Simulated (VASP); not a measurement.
The system is Mg3Sb2.

```
CELL_PARAMETERS angstrom
4.58200 0.00000 0.00000
-2.29100 3.96813 0.00000
0.00000 0.00000 7.24400
ATOMIC_POSITIONS crystal
Sb 0.66667 0.33333 0.76500
Sb 0.33333 0.66667 0.23500
Mg 0.00000 0.00000 0.00000
Mg 0.66667 0.33333 0.37000
Mg 0.33333 0.66667 0.63000
```

* Program: VASP 6.6.1
* Task: relaxation of cell and atoms
* Functional: RPBE
* Dispersion: D4
* Potentials or basis: VASP PAW PBE potentials, release 64 (Sb, Mg)
* Cutoff: 600 eV
* k mesh: 7 × 7 × 4
* Occupations: fermi-dirac, width 0.05 eV
* Spin: no spin polarisation

At the start: pressure -1.3 GPa; volume 26.34 Å³/atom.

Q: How do energy, volume and symmetry change on relaxing?

A: Over 7 steps the energy falls by 16.8 meV/atom and the volume is 25.26 Å³/atom (-4.1 %); space group P-3m1 (No. 164, to 0.05 Å).

The path:
```csv
step,energy change (eV),largest force (eV/Å),pressure (GPa),volume (Å³)
1,0.0000,0.5730,-1.30,131.71
2,-0.0493,0.4569,-0.09,127.69
3,-0.0583,0.3789,0.80,125.17
4,-0.0790,0.1333,0.24,126.01
5,-0.0823,0.0507,-0.08,126.55
6,-0.0823,0.0496,-0.07,126.52
7,-0.0838,0.0168,-0.01,126.32
```

Final structure:
```
Sb Mg
1.0
     4.52462    0.00000    0.00000
    -2.26231    3.91843    0.00000
     0.00000    0.00000    7.12481
Sb Mg
2 3
Cartesian
  2.2623 1.3061 5.5490
  0.0000 2.6123 1.5758
  2.2623 3.9184 7.1248
  2.2623 1.3061 2.6174
  0.0000 2.6123 4.5074
```

Caveat: the PAW data sets were made with another functional, which shifts forces and pressure a little.

The RPBE+D4 cell relaxation behind this (5 atoms in its input) took 2.5 min on one MPI rank of Intel Xeon Platinum 8559C (Emerald Rapids). The command was `mpirun -np 1 vasp_std > vasp.out`. The host was shared with other jobs, which can slow a run.
